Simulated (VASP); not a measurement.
# NiO (Fm-3m) in VASP: a series of runs

Runs on NiO. Level: PBE+U. Tasks: single point.

All numbers are computed with VASP 6.6.1; they aren't measurements. Logs are shortened: lines on timing, memory, paths and dates and some standing lists are left out, and cuts for length are marked.

## Step 1: The crystal as given

It takes space group Fm-3m (No. 225, cubic). Conventional cell: a = 4.183 Å, b = 4.183 Å, c = 4.183 Å, α = 90.00°, β = 90.00°, γ = 90.00°. Ni (site symmetry m-3m) is surrounded by 6 O at 2.09 Å. Around O (site symmetry m-3m) lie 6 Ni at 2.09 Å.

## Step 2: Single point, PBE+U, collinear spin, ferrimagnetic start

The input, INCAR:

```
SYSTEM = NiO
PREC     = Accurate       ! precision mode
ENCUT    = 520            ! plane-wave cutoff, eV
EDIFF    = 1E-6           ! SCF threshold, eV
ISMEAR   = 0              ! smearing method
SIGMA    = 0.05           ! smearing width, eV
LREAL    = .False.        ! projectors in reciprocal space
LASPH    = .True.         ! aspherical terms in the spheres
NELM     = 100            ! most SCF steps
ALGO     = Fast           ! electronic algorithm
ISIF     = 2              ! what is computed and relaxed
LWAVE    = .False.        ! write WAVECAR
LCHARG   = .False.        ! write CHGCAR
ISPIN    = 2              ! spin polarisation
MAGMOM   = 1 -0.5 0 0     ! initial moments
LORBIT   = 11             ! projections on sites
LMAXMIX  = 4              ! l up to which the mixer works
LDAU     = .True.         ! DFT+U
LDAUTYPE = 2            
LDAUL    = 2 -1           ! shell
LDAUU    = 8 0            ! U, eV
LDAUJ    = 0 0          
LDAUPRINT= 1            
GGA      = PE             ! functional
NBANDS   = 28             ! bands
```

The input, KPOINTS:

```
regular mesh
0
Gamma
  7 7 7
  0 0 0
```

The input, POSCAR:

```
NiO
1.0
    4.1826190200      2.0913095100      2.0913095100
    2.0913095100      4.1826190200      2.0913095100
    2.0913095100      2.0913095100      4.1826190200
Ni O
2 2
Direct
    0.0000000000      0.0000000000      0.0000000000
    0.5000000000      0.5000000000      0.5000000000
    0.2500000000      0.2500000000      0.2500000000
    0.7500000000      0.7500000000      0.7500000000
```

Potentials or basis: VASP PAW PBE potentials, release 64 (Ni, O).

Run with:

```
> cat potpaw_PBE.64/Ni/POTCAR potpaw_PBE.64/O/POTCAR > POTCAR
> mpirun -np 1 vasp_std > vasp.out
```

OUTCAR:

```text
SYSTEM = NiO
   PREC = Accurate
   ENCUT = 520
   EDIFF = 1E-6
   ISMEAR = 0
   LREAL = .False.
   LASPH = .True.
   NELM = 100
   ISIF = 2
   ISPIN = 2
   LORBIT = 11
   GGA = PE

 ion  position               nearest neighbor table
   1  0.000  0.000  0.000-   4 2.09   4 2.09   4 2.09   3 2.09   3 2.09   3 2.09   2 2.96   2 2.96
                             2 2.96   2 2.96   2 2.96   2 2.96
   2  0.500  0.500  0.500-   3 2.09   3 2.09   3 2.09   4 2.09   4 2.09   4 2.09   1 2.96   1 2.96
                             1 2.96   1 2.96   1 2.96   1 2.96
   3  0.250  0.250  0.250-   1 2.09   1 2.09   1 2.09   2 2.09   2 2.09   2 2.09
   4  0.750  0.750  0.750-   2 2.09   2 2.09   2 2.09   1 2.09   1 2.09   1 2.09

  LATTYP: Found a trigonal (rhomboedric) cell.
 ALAT       =     5.1226411937
 COS(alpha) =     0.8333333333

  Lattice vectors:

 A1 = (   4.1826190200,   2.0913095100,   2.0913095100)
 A2 = (   2.0913095100,   4.1826190200,   2.0913095100)
 A3 = (   2.0913095100,   2.0913095100,   4.1826190200)

Analysis of symmetry for initial positions (statically):
=====================================================================
 Subroutine PRICEL returns following result:

  LATTYP: Found a face centered cubic cell.
 ALAT       =     4.1826190200

  Lattice vectors:

 A1 = (   0.0000000000,  -2.0913095100,   2.0913095100)
 A2 = (  -2.0913095100,   0.0000000000,   2.0913095100)
 A3 = (  -2.0913095100,  -2.0913095100,   0.0000000000)

   2 primitive cells build up your supercell.

 Routine SETGRP: Setting up the symmetry group for a
 trigonal (rhombohedral) supercell.

 Subroutine GETGRP returns: Found 12 space group operations
 (whereof 12 operations were pure point group operations)
 out of a pool of 12 trial point group operations.

The static configuration has the point symmetry D_3d.

Analysis of symmetry for dynamics (positions and initial velocities):
=====================================================================
 Subroutine PRICEL returns following result:

  LATTYP: Found a face centered cubic cell.
 ALAT       =     4.1826190200

  Lattice vectors:

 A1 = (   0.0000000000,  -2.0913095100,   2.0913095100)
 A2 = (  -2.0913095100,   0.0000000000,   2.0913095100)
 A3 = (  -2.0913095100,  -2.0913095100,   0.0000000000)

   2 primitive cells build up your supercell.

 Routine SETGRP: Setting up the symmetry group for a
 trigonal (rhombohedral) supercell.

 Subroutine GETGRP returns: Found 12 space group operations
 (whereof 12 operations were pure point group operations)
 out of a pool of 12 trial point group operations.

The dynamic configuration has the point symmetry D_3d.

Analysis of structural, dynamic, and magnetic symmetry:
=====================================================================
 Subroutine PRICEL returns:
 Original cell was already a primitive cell.

 Routine SETGRP: Setting up the symmetry group for a
 trigonal (rhombohedral) supercell.

 Subroutine GETGRP returns: Found 12 space group operations
 (whereof 12 operations were pure point group operations)
 out of a pool of 12 trial point group operations.

The overall configuration has the point symmetry D_3d.

 Subroutine INISYM returns: Found 12 space group operations
 (whereof 12 operations are pure point group operations),
 and found     1 'primitive' translations

[... 167 lines left out ...]
  o =  0.1292  v =  0.0000  0.0000  0.0000  0.0000  0.0000  0.0003 -0.0001 -0.9997 -0.0001 -0.0236      0.0000  0.0000  0.0000  0.0000  0.0000  0.0000  0.0000  0.0000  0.0000  0.0000
  o =  0.9882  v =  0.0000  0.0000  0.0000  0.0000  0.0000  0.3161  0.4940  0.0001 -0.8100  0.0003      0.0000  0.0000  0.0000  0.0000  0.0000  0.0000  0.0000  0.0000  0.0000  0.0000
  o =  0.9882  v =  0.0000  0.0000  0.0000  0.0000  0.0000  0.7528 -0.6501  0.0003 -0.1027 -0.0001      0.0000  0.0000  0.0000  0.0000  0.0000  0.0000  0.0000  0.0000  0.0000  0.0000
[... 18 lines left out ...]
  o =  0.9894  v =  0.0000  0.0000  0.0000  0.0000  0.0000  0.5774  0.5774  0.0000  0.5774 -0.0000      0.0000  0.0000  0.0000  0.0000  0.0000  0.0000  0.0000  0.0000  0.0000  0.0000
  o =  0.9894  v =  0.0000  0.0000  0.0000  0.0000  0.0000 -0.7926  0.2266  0.0017  0.5660  0.0004      0.0000  0.0000  0.0000  0.0000  0.0000  0.0000  0.0000  0.0000  0.0000  0.0000
  o =  0.9894  v =  0.0000  0.0000  0.0000  0.0000  0.0000  0.1960 -0.7844 -0.0004  0.5884  0.0017      0.0000  0.0000  0.0000  0.0000  0.0000  0.0000  0.0000  0.0000  0.0000  0.0000
  o =  1.0443  v =  0.0000  0.0000  0.0000  0.0000  0.0000  0.0000  0.0012  0.0000 -0.0012  1.0000      0.0000  0.0000  0.0000  0.0000  0.0000  0.0000  0.0000  0.0000  0.0000  0.0000
  o =  1.0443  v =  0.0000  0.0000  0.0000  0.0000  0.0000  0.0014 -0.0007  1.0000 -0.0007 -0.0000      0.0000  0.0000  0.0000  0.0000  0.0000  0.0000  0.0000  0.0000  0.0000  0.0000

 number of electron      32.0000011 magnetization       0.0000077

 Free energy of the ion-electron system (eV)
  ---------------------------------------------------
  ext. energy  EPLUGINS =         0.00000000
  ---------------------------------------------------
  free energy    TOTEN  =       -20.02859979 eV

  energy without entropy =      -20.02859979  energy(sigma->0) =      -20.02859979

 E-fermi :   6.3888     XC(G=0): -12.6141

 val. band max:        6.0687691714   @ k =   0.4286   0.4286   0.4286
 cond. band min:       9.6417029119   @ k =   0.0000   0.0000   0.0000
 fundamental gap:      3.5729337405
 Fermi energy:         6.3888486026

 spin component 1

 k-point     1 :       0.0000    0.0000    0.0000
  band No.  band energies     occupation
      1     -11.9324      1.00000
      2     -10.4886      1.00000
      3      -1.0726      1.00000
      4      -1.0128      1.00000
      5      -1.0127      1.00000
      6       0.9580      1.00000
[... 1481 lines left out ...]
     27      25.1912      0.00000
     28      26.5079      0.00000

 [... further k-points ...]

------------------------ aborting loop because EDIFF is reached ----------------------------------------

  FORCE on cell =-STRESS in cart. coord.  units (eV):
  Direction    XX          YY          ZZ          XY          YZ          ZX
  --------------------------------------------------------------------------------------
  -------------------------------------------------------------------------------------
  Total       -0.3894734     -0.3894734     -0.3894734     -0.0137213     -0.0137213     -0.0137213
  in kB      -17.0558539    -17.0558539    -17.0558539     -0.6008830     -0.6008830     -0.6008830
  external PRESSURE =     -17.0558539 kB  Pullay stress =       0.0000000 kB

 VOLUME and BASIS-vectors are now :
 -----------------------------------------------------------------------------
  energy-cutoff  :      520.00
  volume of cell :       36.59
      direct lattice vectors                 reciprocal lattice vectors
     4.182619020  2.091309510  2.091309510     0.358626973 -0.119542324 -0.119542324
     2.091309510  4.182619020  2.091309510    -0.119542324  0.358626973 -0.119542324
     2.091309510  2.091309510  4.182619020    -0.119542324 -0.119542324  0.358626973

 POSITION                                       TOTAL-FORCE (eV/Angst)
 -----------------------------------------------------------------------------------
      0.00000      0.00000      0.00000        -0.000000     -0.000000      0.000000
      4.18262      4.18262      4.18262        -0.000000     -0.000000      0.000000
      2.09131      2.09131      2.09131         0.000307      0.000307      0.000307
      6.27393      6.27393      6.27393        -0.000307     -0.000307     -0.000307
 -----------------------------------------------------------------------------------
    total drift:                                0.000000     -0.000000     -0.000000

  FREE ENERGIE OF THE ION-ELECTRON SYSTEM (eV)
  ---------------------------------------------------
  free  energy   TOTEN  =       -20.0285997932 eV

  energy  without entropy=      -20.0285997932  energy(sigma->0) =      -20.02859979

 total charge

# of ion       s       p       d       tot
------------------------------------------
    1        0.342   0.424   8.250   9.016
    2        0.342   0.424   8.250   9.016
    3        1.547   3.483   0.000   5.030
    4        1.547   3.483   0.000   5.030
--------------------------------------------------
tot          3.780   7.812  16.500  28.092

 magnetization (x)

# of ion       s       p       d       tot
------------------------------------------
    1        0.001  -0.002   1.830   1.829
    2       -0.001   0.002  -1.830  -1.829
    3        0.000   0.000   0.000   0.000
    4        0.000   0.000   0.000   0.000
--------------------------------------------------
tot          0.000   0.000  -0.000   0.000
```

It took 6.7 min on 1 thread of Intel Xeon Platinum 8375C at 2.90GHz (Ice Lake), shared host; peak memory 0.32 GiB.

What came out:

- Free energy: -20.0286 eV
- Pressure: -1.7 GPa
- Band gap on the k mesh: 3.57 eV
- Net moment: 0.00 μB per cell
- Site moments: Ni +1.83, -1.83; O +0.00 μB
- Valence electrons inside the program's atomic spheres: Ni 9.02; O 5.03

Levels at points of the mesh, in eV from the valence-band top:
Spin up:
```csv
k point,band 14,band 15,band 16,band 17,band 18,band 19
"(0.00, 0.00, 0.00)",-0.55,-0.55,-0.55,3.57,5.05,5.05
```
Spin down:
| k point | band 12 | band 13 | band 14 | band 15 | band 16 | band 17 | band 18 | band 19 | band 20 | band 21 |
| --- | --- | --- | --- | --- | --- | --- | --- | --- | --- | --- |
| (0.00, 0.00, 0.00) | -0.64 | -0.64 | -0.55 | -0.55 | -0.55 | 3.57 | 5.05 | 5.05 | 7.52 | 11.98 |

Eigenvalues of the final occupation matrices:
| site | spin | trace | eigenvalues |
| --- | --- | --- | --- |
| site 1 d | 1 | 5.06 | 0.99 0.99 0.99 1.04 1.04 |
| site 1 d | 2 | 3.22 | 0.13 0.13 0.99 0.99 0.99 |
| site 2 d | 1 | 3.22 | 0.13 0.13 0.99 0.99 0.99 |
| site 2 d | 2 | 5.06 | 0.99 0.99 0.99 1.04 1.04 |

Caveat: an odd mesh through Γ misses points on the zone boundary, where band edges often lie.

## Step 3: Single point, PBE+U, collinear spin, random start

This run uses another cell than the first one: it holds 2 atoms, not 4.

INCAR: that of step 2 with these lines changed.

```diff
@@ -8,4 +8,4 @@
 LASPH    = .True.         ! aspherical terms in the spheres
-NELM     = 100            ! most SCF steps
-ALGO     = Fast           ! electronic algorithm
+NELM     = 150            ! most SCF steps
+ALGO     = Normal         ! electronic algorithm
 ISIF     = 2              ! what is computed and relaxed
@@ -14,3 +14,3 @@
 ISPIN    = 2              ! spin polarisation
-MAGMOM   = 1 -0.5 0 0     ! initial moments
+MAGMOM   = 0.04 0         ! initial moments
 LORBIT   = 11             ! projections on sites
@@ -24,2 +24,2 @@
 GGA      = PE             ! functional
-NBANDS   = 28             ! bands
+NBANDS   = 19             ! bands
```

The input, KPOINTS:

```
regular mesh
0
Gamma
  8 8 8
  0 0 0
```

The input, POSCAR:

```
NiO
1.0
    0.0000000000      2.0913095100      2.0913095100
    2.0913095100      0.0000000000      2.0913095100
    2.0913095100      2.0913095100      0.0000000000
Ni O
1 1
Direct
    0.0000000000      0.0000000000      0.0000000000
    0.5000000000      0.5000000000      0.5000000000
```

Potentials or basis: VASP PAW PBE potentials, release 64 (Ni, O).

Run with:

```
> cat potpaw_PBE.64/Ni/POTCAR potpaw_PBE.64/O/POTCAR > POTCAR
> mpirun -np 1 vasp_std > vasp.out
```

Wall time 31 s (1 thread of Intel Xeon Platinum 8375C at 2.90GHz (Ice Lake), shared host); peak memory 0.15 GiB.

Results (log left out):

```yaml
Free_energy: -9.9691 eV
Pressure: -0.5 GPa
Band_gap_on_the_k_mesh: 3.02 eV, indirect (least direct gap 3.79 eV)
Net_moment: 2.00 μB per cell
Site_moments: Ni +1.88; O +0.13 μB
Valence_electrons_inside_the_program's_atomic_spheres: Ni 9.01; O 5.04
```

Levels at points of the mesh, in eV from the valence-band top:
Spin up:
```csv
k point,band 7,band 8,band 9,band 10,band 11,band 12
"(0.00, 0.00, 0.00)",-1.04,-1.04,-1.04,3.02,17.39,17.39
"(0.50, 0.00, 0.00)",-3.46,0.00,0.00,7.04,11.39,15.25
"(0.50, 0.50, 0.00)",-4.95,-2.42,-2.42,7.28,11.16,12.26
```
Spin down:
```
           k point  band 4  band 5  band 6  band 7  band 8  band 9  band 10  band 11
(0.00, 0.00, 0.00)   -4.73   -0.77   -0.77   -0.77    3.35    3.51     3.51    17.67
(0.50, 0.00, 0.00)   -4.55   -2.63   -1.75   -1.75    5.71    5.71     7.21    11.80
(0.50, 0.50, 0.00)   -3.86   -3.86   -2.16   -2.16    3.97    4.39     7.97    11.46
```

Eigenvalues of the final occupation matrices:
```csv
site,spin,trace,eigenvalues
site 1 d,1,5.07,0.99 0.99 0.99 1.05 1.05
site 1 d,2,3.20,0.12 0.12 0.99 0.99 0.99
```

Caveat: a cell with one magnetic atom can't hold antiferromagnetic order, which such compounds often take.

## Step 4: Single point, PBE+U, collinear spin, ferromagnetic start

This run uses another cell than the first one: it holds 2 atoms, not 4.

The input, INCAR:

```
SYSTEM = NiO
ALGO = Fast ; EDIFF = 1E-6
ENCUT = 520 ; GGA = PE
ISIF = 2 ; ISMEAR = 0
ISPIN = 2 ; LASPH = .TRUE.
LCHARG = .FALSE. ; LDAU = .TRUE.
LDAUJ = 0 0 ; LDAUL = 2 -1
LDAUPRINT = 1 ; LDAUTYPE = 2
LDAUU = 8 0 ; LMAXMIX = 4
LORBIT = 11 ; LREAL = .FALSE.
LWAVE = .FALSE. ; MAGMOM = 1 0
NELM = 100 ; NUPDOWN = 4
PREC = Accurate ; SIGMA = 0.05
```

The input, KPOINTS:

```
k-points
0
G
  8 8 8
  0 0 0
```

POSCAR is that of step 3.

Run with:

```
> cat potpaw_PBE.64/Ni/POTCAR potpaw_PBE.64/O/POTCAR > POTCAR
> mpirun -np 1 vasp_std > vasp.out
```

Wall time 24 s (1 thread of Intel Xeon Platinum 8375C at 2.90GHz (Ice Lake), shared host); peak memory 0.15 GiB.

Results (log left out):

* Free energy: -1.0758 eV
* Pressure: 82.2 GPa
* Net moment: 4.00 μB per cell
* Site moments: Ni +2.52; O +1.04 μB
* Valence electrons inside the program's atomic spheres: Ni 9.07; O 4.88

Eigenvalues of the final occupation matrices:
```csv
site,spin,trace,eigenvalues
site 1 d,1,5.07,0.99 0.99 0.99 1.05 1.05
site 1 d,2,2.97,0.07 0.07 0.94 0.94 0.94
```

Caveat: the moment is held away from its start; the pressure on the cell as given is tens of GPa; the total moment is fixed, so each spin has its own Fermi level; a cell with one magnetic atom can't hold antiferromagnetic order, which such compounds often take. The state reached can hang on the start; a lower one may exist.

## Step 5: Single point, PBE+U, collinear spin, ferromagnetic start

This run uses another cell than the first one: it holds 2 atoms, not 4.

The input, INCAR:

```
PREC     = Accurate       # precision mode
ENCUT    = 520            # plane-wave cutoff, eV
EDIFF    = 1E-7           # SCF threshold, eV
ISMEAR   = 0              # smearing method
SIGMA    = 0.05           # smearing width, eV
LREAL    = F              # projectors in reciprocal space
LASPH    = T              # aspherical terms in the spheres
NELM     = 120            # most SCF steps
ALGO     = Normal         # electronic algorithm
ISIF     = 2              # what is computed and relaxed
LWAVE    = F              # write WAVECAR
LCHARG   = T              # write CHGCAR
ISPIN    = 2              # spin polarisation
MAGMOM   = 1 0            # initial moments
LORBIT   = 11             # projections on sites
LMAXMIX  = 4              # l up to which the mixer works
LDAU     = T              # DFT+U
LDAUTYPE = 2            
LDAUL    = 2 -1           # shell
LDAUU    = 7 0            # U, eV
LDAUJ    = 0 0          
LDAUPRINT= 1            
GGA      = PE             # functional
LELF     = T              # ELF
LVHAR    = T            
NBANDS   = 19             # bands
```

The input, KPOINTS:

```
regular mesh
0
Gamma
  8 8 8
```

POSCAR is that of step 4.

Run with:

```
> cat potpaw_PBE.64/Ni/POTCAR potpaw_PBE.64/O/POTCAR > POTCAR
> mpirun -np 1 vasp_std > vasp.out
```

It took 27 s on 1 thread of Intel Xeon Platinum 8375C at 2.90GHz (Ice Lake), shared host; peak memory 0.15 GiB.

Results (log left out):

```
Free energy                                           : -10.0674 eV
Pressure                                              : 0.9 GPa
Band gap on the k mesh                                : 2.85 eV, indirect (least direct gap 3.71 eV)
Net moment                                            : 2.00 μB per cell
Site moments                                          : Ni +1.85; O +0.15 μB
Valence electrons inside the program's atomic spheres : Ni 9.00; O 5.03
```

Levels at points of the mesh, in eV from the valence-band top:
Spin up:
| k point | band 7 | band 8 | band 9 | band 10 | band 11 | band 12 |
| --- | --- | --- | --- | --- | --- | --- |
| (0.00, 0.00, 0.00) | -1.24 | -1.24 | -1.24 | 2.85 | 17.68 | 17.68 |
| (0.50, 0.00, 0.00) | -3.27 | 0.00 | 0.00 | 6.88 | 11.25 | 15.11 |
| (0.50, 0.50, 0.00) | -4.52 | -2.61 | -2.61 | 7.15 | 11.36 | 12.08 |
Spin down:
```
           k point  band 5  band 6  band 7  band 8  band 9  band 10
(0.00, 0.00, 0.00)   -0.93   -0.93   -0.93    2.96    2.96     3.19
(0.50, 0.00, 0.00)   -2.40   -1.89   -1.89    5.24    5.24     7.05
(0.50, 0.50, 0.00)   -3.44   -2.32   -2.32    3.42    3.85     7.81
```

Eigenvalues of the final occupation matrices:
| site | spin | trace | eigenvalues |
| --- | --- | --- | --- |
| site 1 d | 1 | 5.04 | 0.99 0.99 0.99 1.04 1.04 |
| site 1 d | 2 | 3.21 | 0.13 0.13 0.98 0.98 0.98 |

Caveat: a cell with one magnetic atom can't hold antiferromagnetic order, which such compounds often take.

## Step 6: The reference run

An earlier run on the cell as given: functional PBE; potentials or basis VASP PAW PBE potentials, release 64 (Ni, O); cutoff 520 eV; k mesh 11 × 11 × 11; occupations fermi-dirac, width 0.05 eV; collinear spin, ferromagnetic start; starting moments [1.0, 0.0] μB.

* Pressure: 3.7 GPa
* Band gap on the k mesh: none (metal or under the smearing width)
* Net moment: 1.70 μB per cell
* Site moments: Ni +1.40; O +0.26 μB
* Valence electrons inside the program's atomic spheres: Ni 8.98; O 4.98

## Step 7: Overview

```csv
level,spin,U,fixed moment (μB),k mesh,smearing,supercell matrix,gap on the mesh (eV),pressure (GPa),moment (μB)
PBE+U,"collinear, ferrimagnetic start",Ni d U = 8 eV,-,7 × 7 × 7,gaussian 0.05 eV,"[0, 1, 1, 1, 0, 1, 1, 1, 0]",3.57,-1.7,0.00
PBE+U,"collinear, random start",Ni d U = 8 eV,-,8 × 8 × 8,gaussian 0.05 eV,-,3.02,-0.5,2.00
PBE+U,"collinear, ferromagnetic start",Ni d U = 8 eV,4,8 × 8 × 8,gaussian 0.05 eV,-,-,82.2,4.00
PBE+U,"collinear, ferromagnetic start",Ni d U = 7 eV,-,8 × 8 × 8,gaussian 0.05 eV,-,2.85,0.9,2.00
PBE,"collinear, ferromagnetic start",-,-,11 × 11 × 11,fermi-dirac 0.05 eV,-,none,3.7,1.70
```

Alike in all rows: task single point; potentials or basis VASP PAW PBE potentials, release 64 (Ni, O); cell as given; cutoff (eV) 520.

On the cell as given the gap runs from zero (PBE) to 3.57 eV (PBE+U); the meshes differ, which moves gaps too. The pressure there spans -1.7 GPa (PBE+U) to 82.2 GPa (PBE+U); a positive pressure means that this level wants a larger cell, a negative one a smaller.

Caveats: a cell with one magnetic atom can't hold antiferromagnetic order, which such compounds often take (some runs); an odd mesh through Γ misses points on the zone boundary, where band edges often lie (some runs); the moment is held away from its start (some runs); the pressure on the cell as given is tens of GPa (some runs); the total moment is fixed, so each spin has its own Fermi level (some runs); semilocal functionals often make such compounds metallic where correlation or magnetic order opens a gap, which also shifts bond lengths (some runs).

Total energies depend on the potentials used, so only differences within one code and one set of settings carry meaning.
